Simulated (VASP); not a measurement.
# Bands with their orbital characters: which k mesh is enough?

VASP 6.6.1, bands with their orbital characters with PBE. Wanted: smallest gap over path and mesh within 0.01 eV; orbital make-up of the valence top within 0.02; orbital make-up of the conduction bottom within 0.02.

How a row was found: one setting at a time is tightened, the rest of the input stays as it is, and the loosest value from which all tighter runs agree with the tightest within half of the tolerance is taken.

| Material | Smallest gap over path and mesh: mesh (spacing, 1/Å) | Orbital make-up of the valence top: mesh (spacing, 1/Å) | Orbital make-up of the conduction bottom: mesh (spacing, 1/Å) |
|---|---|---|---|
| GaAs (F-43m) | 7 × 7 × 7 (0.27) | ≤ 3 × 3 × 3 (≥ 0.64) | ≤ 3 × 3 × 3 (≥ 0.64) |
| GaP (F-43m) | 7 × 7 × 7 (0.29) | ≤ 3 × 3 × 3 (≥ 0.67) | 5 × 5 × 5 (0.40) |
| CdSe (P6_3mc) | 5 × 5 × 3 (0.34) | ≤ 3 × 3 × 2 (≥ 0.56) | ≤ 3 × 3 × 2 (≥ 0.56) |
| BeTe (F-43m) | 5 × 5 × 5 (0.39) | ≤ 3 × 3 × 3 (≥ 0.65) | ≤ 3 × 3 × 3 (≥ 0.65) |
| GaN (F-43m) | 6 × 6 × 6 (0.40) | ≤ 4 × 4 × 4 (≥ 0.60) | ≤ 4 × 4 × 4 (≥ 0.60) |
| GaN (P6_3mc) | 6 × 6 × 3 (0.41) | ≤ 3 × 3 × 2 (≥ 0.76) | ≤ 3 × 3 × 2 (≥ 0.76) |

A ≤ means that even the loosest run tried was enough; a > means that the value before the tightest run was still off, so the need isn't settled.

The spacing is the largest over the three reciprocal axes, with the factor 2π.

In 6 of the 6 materials the smallest gap over path and mesh asks for a tighter value than the orbital make-up of the valence top.

Wall time of the runs: PBE relaxation (5 runs, 2 to 4 atoms), 2 to 9.2 min each on 2 to 4 MPI ranks; PBE relaxation with spin-orbit coupling (2 atoms), 20 min on 2 MPI ranks. They ran on various AMD EPYC and Intel Xeon processors. Launch command of the longest: `mpirun -np 2 vasp_ncl > vasp.out`. Each time covers all that its run computed. The hosts were shared, so the times are rough.
